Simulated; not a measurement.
**Levels of theory for InO2H (Pnnm)**

All numbers come from an electronic-structure code. Calculated for a static, non-magnetic cell.

InO2H (Pnnm) from a database structure, relaxed with r2SCAN. The symmetry is Pnnm (No. 58, orthorhombic); a = 4.519 Å, b = 5.272 Å, c = 3.286 Å in the conventional setting, 9.79 Å³ an atom. In has 6 O at 2.18–2.19 Å; H has 2 O at 1.21 Å; O has 1 H at 1.21 Å and 3 In at 2.18–2.19 Å.

Relaxed lattice by functional, symmetry kept:
```
functional  k mesh  a (Å)  b (Å)  c (Å)  volume (Å³/atom)
       PBE   6×4×8  4.568  5.351  3.328             10.17
    r2SCAN   6×4×8  4.519  5.272  3.286              9.79
```

Gaps on the r2SCAN cell, each the least over its mesh and the special points:
```csv
level,k mesh,gap (eV),kind,edges,least direct gap (eV),rough cost
PBE,6×6×8,2.10,direct,Γ,2.10,23 core-seconds
PBE+SOC,6×6×8,2.10,direct,Γ,2.10,2.2 core-minutes
r2SCAN,6×6×8,2.68,direct,Γ,2.68,30 core-seconds
HSE06,4×4×4,3.68,direct,Γ,3.68,4 core-minutes
PBE0,4×4×4,4.40,direct,Γ,4.40,4 core-minutes
```
PBE: smearing of 0.02 eV; the others have fixed occupations.
Wave cutoffs: 420 eV, 500 eV (r2SCAN).
Costs come from shared machines and give only the order; PBE's includes the band path. The runs had 4 threads of Arm Neoverse V1, on a shared host.

HSE06 gives a direct gap of 3.68 eV at Γ. Spin-orbit coupling changes the PBE gap by -0.001 eV, to 2.10 eV.

r2SCAN covers 36 % of the step from PBE to HSE06, while HSE06 needs about 7 times r2SCAN's rough cost (on a coarser mesh). Spin-orbit coupling moves the least or the direct gap by up to 0.01 eV, so it can be left out where a tenth of an eV counts. All these functionals give a gap of the same kind, direct.

r2SCAN (ground state on 6×4×6): ε∞: 4.00, 3.93 and 3.87 along x, y and z. Born charges, averaged over directions: In +3.35, H +1.02, O -2.19 e.

Only the levels marked +SOC include spin-orbit coupling.
